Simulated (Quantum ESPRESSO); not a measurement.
# TeRh (P6_3/mmc) in Quantum ESPRESSO: reference runs, part 2 of 2

Quantum ESPRESSO 7.5. Earlier steps stand in the parts before.

### Step 7. Single point, PBE, 19.51 Å³/atom

pw.in reads:

```
&CONTROL
  calculation = 'scf'
  prefix = 'pwscf'
  outdir = './tmp'
  pseudo_dir = './pseudo'
  tprnfor = .true.
  tstress = .true.
  disk_io = 'nowf'
/
&SYSTEM
  ibrav = 0
  nat = 4
  ntyp = 2
  ecutwfc = 60
  ecutrho = 440
  nbnd = 32
  occupations = 'smearing'
  smearing = 'fd'
  degauss = 0.00367493
/
&ELECTRONS
  conv_thr = 8d-10
  electron_maxstep = 120
  mixing_beta = 0.5
/
ATOMIC_SPECIES
Te   127.6000 Te_pbe_v1.uspp.F.UPF
Rh   102.9055 Rh_ONCV_PBE-1.0.oncvpsp.upf
CELL_PARAMETERS angstrom
   3.9900000000    0.0000000000    0.0000000000
  -1.9950000000    3.4554413611    0.0000000000
   0.0000000000    0.0000000000    5.6600000000
ATOMIC_POSITIONS crystal
Te     0.6666666667    0.3333333333    0.7500000000
Te     0.3333333333    0.6666666667    0.2500000000
Rh     0.0000000000    0.0000000000    0.5000000000
Rh     0.0000000000    0.0000000000    0.0000000000
K_POINTS automatic
8 8 5 0 0 0
```

Potentials or basis: SSSP 1.3 efficiency PBE.

The run is started by

```
$ OMP_NUM_THREADS=2 pw.x -in pw.in > pw.out
```

pw.out:

```text
This program is part of the open-source Quantum ESPRESSO suite
     for quantum simulation of materials; please cite
         "P. Giannozzi et al., J. Phys.:Condens. Matter 21 395502 (2009);
         "P. Giannozzi et al., J. Phys.:Condens. Matter 29 465901 (2017);
         "P. Giannozzi et al., J. Chem. Phys. 152 154105 (2020);
     in publications or presentations arising from this work. More details at

     Message from routine setup:
     using ibrav=0 with symmetry is DISCOURAGED, use correct ibrav instead

     G-vector sticks info
     --------------------
     sticks:   dense  smooth     PW     G-vecs:    dense   smooth      PW
     Sum        1735     955    265                82229    33095    5117

     Using Slab Decomposition

     bravais-lattice index     =            0
     lattice parameter (alat)  =       7.5400  a.u.
     unit-cell volume          =     526.6104 (a.u.)^3
     number of atoms/cell      =            4
     number of atomic types    =            2
     number of electrons       =        46.00
     number of Kohn-Sham states=           32
     kinetic-energy cutoff     =      60.0000  Ry
     charge density cutoff     =     440.0000  Ry
     scf convergence threshold =      8.0E-10
     mixing beta               =       0.5000
     number of iterations used =            8  plain     mixing
     Exchange-correlation= PBE
                           (   1   4   3   4   0   0   0)

     celldm(1)=   7.540007  celldm(2)=   0.000000  celldm(3)=   0.000000
     celldm(4)=   0.000000  celldm(5)=   0.000000  celldm(6)=   0.000000

[... 90 lines left out ...]

     Self-consistent Calculation

     iteration #  1     ecut=    60.00 Ry     beta= 0.50
     Davidson diagonalization with overlap
     ethr =  1.00E-02,  avg # of iterations =  5.1

     total energy              =    -486.34957733 Ry
     estimated scf accuracy    <       1.24187267 Ry
[... 57 lines left out ...]
     iteration # 10     ecut=    60.00 Ry     beta= 0.50
     Davidson diagonalization with overlap
     ethr =  1.14E-10,  avg # of iterations =  2.0

     End of self-consistent calculation

          k = 0.0000 0.0000 0.0000 (  4131 PWs)   bands (ev):

   -63.7386 -63.7185 -31.8391 -31.6415 -31.6415 -31.6162 -31.6162 -31.5967
     0.5594   3.1511   7.5824   9.1483   9.1483  10.4679  11.4331  11.4331
    11.9466  11.9466  13.3652  13.3652  13.6703  13.6703  15.0731  15.5304
    17.1787  17.7035  17.7035  19.3352  20.1528  20.1528  24.1242  24.2538
[... 199 lines left out ...]
   -63.7314 -63.7251 -31.7544 -31.6799 -31.6396 -31.6374 -31.6312 -31.6291
     2.5200   2.5490   8.2939   8.4918   9.1714   9.7803  10.3293  10.4129
    11.9675  12.3611  12.4181  12.6935  13.0728  13.2367  13.6130  13.9947
    16.9460  17.3843  19.7842  20.4916  20.9197  21.6260  22.7622  23.4358

     the Fermi energy is    14.6936 ev

!    total energy              =    -486.92220344 Ry
     estimated scf accuracy    <          2.9E-10 Ry
     smearing contrib. (-TS)   =      -0.00194200 Ry
     internal energy E=F+TS    =    -486.92026143 Ry

     The total energy is F=E-TS. E is the sum of the following terms:
     one-electron contribution =    -213.74491625 Ry
     hartree contribution      =     129.12581537 Ry
     xc contribution           =     -73.27599197 Ry
     ewald contribution        =    -329.02516859 Ry

     convergence has been achieved in  10 iterations

     Forces acting on atoms (cartesian axes, Ry/au):

     atom    1 type  1   force =    -0.00000000   -0.00000000    0.00000000
     atom    2 type  1   force =     0.00000000    0.00000000   -0.00000000
     atom    3 type  2   force =     0.00000000    0.00000000   -0.00000000
     atom    4 type  2   force =    -0.00000000   -0.00000000    0.00000000

     Total force =     0.000000     Total SCF correction =     0.000000

     Computing stress (Cartesian axis) and pressure

          total   stress  (Ry/bohr**3)                   (kbar)     P=       72.87
   0.00053262   0.00000000   0.00000000           78.35        0.00        0.00
   0.00000000   0.00053262   0.00000000            0.00       78.35        0.00
   0.00000000   0.00000000   0.00042080            0.00        0.00       61.90

=------------------------------------------------------------------------------=
   JOB DONE.
=------------------------------------------------------------------------------=
```

Run time: 2 min. Hardware: 2 threads of Arm Neoverse V1, shared host; peak memory 0.28 GiB.

Results:

```yaml
Free_energy: -6624.9141 eV
Pressure: 7.3 GPa
Band_gap_on_the_k_mesh: none (metal or under the smearing width)
```

### Step 8. Single point, PBE, 19.90 Å³/atom

pw.in, as its differences from that of step 7:

```diff
@@ -29,5 +29,5 @@
 CELL_PARAMETERS angstrom
-   3.9900000000    0.0000000000    0.0000000000
-  -1.9950000000    3.4554413611    0.0000000000
-   0.0000000000    0.0000000000    5.6600000000
+   4.0164246111    0.0000000000    0.0000000000
+  -2.0082123056    3.4783257456    0.0000000000
+   0.0000000000    0.0000000000    5.6974845361
 ATOMIC_POSITIONS crystal
```

The run is started by

```
$ OMP_NUM_THREADS=2 pw.x -in pw.in > pw.out
```

Run time: 2.1 min. Hardware: 2 threads of Arm Neoverse V1, shared host; peak memory 0.29 GiB.

The run converged. Its results:

```yaml
Free_energy: -6624.9724 eV
Pressure: 4.2 GPa
Band_gap_on_the_k_mesh: none (metal or under the smearing width)
```

### Step 9. Single point, PBE, 20.29 Å³/atom

pw.in, as its differences from that of step 8:

```diff
@@ -29,5 +29,5 @@
 CELL_PARAMETERS angstrom
-   4.0164246111    0.0000000000    0.0000000000
-  -2.0082123056    3.4783257456    0.0000000000
-   0.0000000000    0.0000000000    5.6974845361
+   4.0425060212    0.0000000000    0.0000000000
+  -2.0212530106    3.5009129093    0.0000000000
+   0.0000000000    0.0000000000    5.7344822256
 ATOMIC_POSITIONS crystal
```

Potentials or basis: SSSP 1.3 efficiency PBE.

The run is started by

```
$ OMP_NUM_THREADS=2 pw.x -in pw.in > pw.out
```

It took 2.2 min on 2 threads of Arm Neoverse V1, shared host; peak memory 0.29 GiB.

The run converged. Its results:

| Quantity | Value |
| --- | --- |
| Free energy | -6625.0027 eV |
| Pressure | 1.5 GPa |
| Band gap on the k mesh | none (metal or under the smearing width) |

### Step 10. Single point, PBE, 20.68 Å³/atom

pw.in, as its differences from that of step 9:

```diff
@@ -29,5 +29,5 @@
 CELL_PARAMETERS angstrom
-   4.0425060212    0.0000000000    0.0000000000
-  -2.0212530106    3.5009129093    0.0000000000
-   0.0000000000    0.0000000000    5.7344822256
+   4.0682551615    0.0000000000    0.0000000000
+  -2.0341275807    3.5232123189    0.0000000000
+   0.0000000000    0.0000000000    5.7710085749
 ATOMIC_POSITIONS crystal
```

The run is started by

```
$ OMP_NUM_THREADS=2 pw.x -in pw.in > pw.out
```

Wall time 2.3 min (2 threads of Arm Neoverse V1, shared host); peak memory 0.3 GiB.

Results (log left out):

| Item | Value |
| --- | --- |
| Free energy | -6625.0080 eV |
| Pressure | -0.9 GPa |
| Band gap on the k mesh | none (metal or under the smearing width) |

### Step 11. Equation of state, PBE

No new run: the results of the series are fitted here.

Results:

```
Equilibrium volume                        : 20.57 Å³/atom
Bulk modulus at fixed shape and positions : 124 GPa
Pressure derivative of the bulk modulus   : 5.2
```

Energy against volume, from the lowest point:
```csv
volume (Å³/atom),energy (meV/atom)
18.338,118.59
18.729,77.27
19.119,45.95
19.509,23.49
19.899,8.91
20.289,1.33
20.679,0.00
```

Caveat: the cell was scaled at fixed shape and fractional positions, which overstates the stiffness of a crystal with free parameters, most of all of layers and chains. Spin-orbit coupling is left out, which matters for the levels of Te.

### Step 12. Summary

```tsv
task	cell	gap on the mesh (eV)	pressure (GPa)
single point	as given	none	7.3
single point	atoms moved at random, drawn with an rms of 0.05 Å	none	7.4
equation of state	as given	-	-
```

Alike in all rows: level PBE; potentials or basis SSSP 1.3 efficiency PBE; no spin polarisation; k mesh 8 × 8 × 5; cutoff (eV) 816; smearing fermi-dirac 0.05 eV.

Caveats: the cell was scaled at fixed shape and fractional positions, which overstates the stiffness of a crystal with free parameters, most of all of layers and chains (some runs).

Total energies depend on the potentials used, so only differences within one code and one set of settings carry meaning.
